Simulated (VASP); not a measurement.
Runs of VASP 6.6.1 on KNbO3. It takes space group Pm-3m (No. 221, cubic). Conventional cell: a = 4.029 Å, b = 4.029 Å, c = 4.029 Å, α = 90.00°, β = 90.00°, γ = 90.00°. Nb (site symmetry m-3m) is surrounded by 6 O at 2.01 Å. Around K (site symmetry m-3m) lie 12 O at 2.85 Å. O (site symmetry 4/mmm) is surrounded by 2 Nb at 2.01 Å. Measurements of this composition are mostly on another form, of space group No. 38.

```csv
task,level,potentials or basis,cell,k mesh,cutoff (eV),smearing,k mesh for the DOS,occupations for the DOS,optimiser,other keys,gap on the mesh (eV),pressure (GPa)
electron localisation function,LDA,"VASP PAW LDA potentials, release 64 (Nb_sv, K_sv, O)",as given,7 × 7 × 7,520,gaussian 0.02 eV,-,-,-,-,1.48,-10.0
band structure,PBE,"VASP PAW PBE potentials, release 64 (Nb_sv, K_sv, O)",as given,5 × 5 × 5,900,fermi-dirac 0.05 eV,-,-,-,-,(b),-
relaxation of the atoms,RPBE,"VASP PAW PBE potentials, release 64 (Nb_pv, K_pv, O)",atoms relaxed from: volume scaled by 1.08,7 × 7 × 7,500,gaussian 0.05 eV,-,-,BFGS,-,1.38,-4.3
band structure,revPBE+D3,"VASP PAW PBE potentials, release 64 (Nb_sv_GW, K_sv_GW, O_GW)",as given,7 × 7 × 7,600,gaussian 0.01 eV,-,-,-,EDIFF = 1e-05,(a),-
```

Alike in all rows: no spin polarisation.

Q: Fill in the values left out.

A: (a) 1.60; (b) 1.61.

Caveats: an odd mesh through Γ misses points on the zone boundary, where band edges often lie (some runs); the PAW data sets were made with another functional, which shifts forces and pressure a little (some runs); the mesh misses the band edges, which the band path finds closer together (some runs); the relaxation stopped at its first step, so nothing moved (some runs).

A k mesh can miss the band edges, and the runs leave out spin-orbit coupling on Nb.

The runs don't all hold the same shells in valence.

Time and hardware: 4 timed runs behind this (inputs of 5 atoms) needed 15 s to 24 min of wall time each, on one MPI rank of Intel Xeon 6975P-C (Granite Rapids) or Intel Xeon Platinum 8259CL (Skylake/Cascade Lake). Of these: RPBE relaxation, 17 s; revPBE+D3 band structure, 52 s; PBE band structure, 24 min. Launch command of the longest: `mpirun -np 1 vasp_std > vasp.out`. The times give a sense of scale, and aren't a controlled comparison. The hosts were shared with other jobs, which can slow a run.
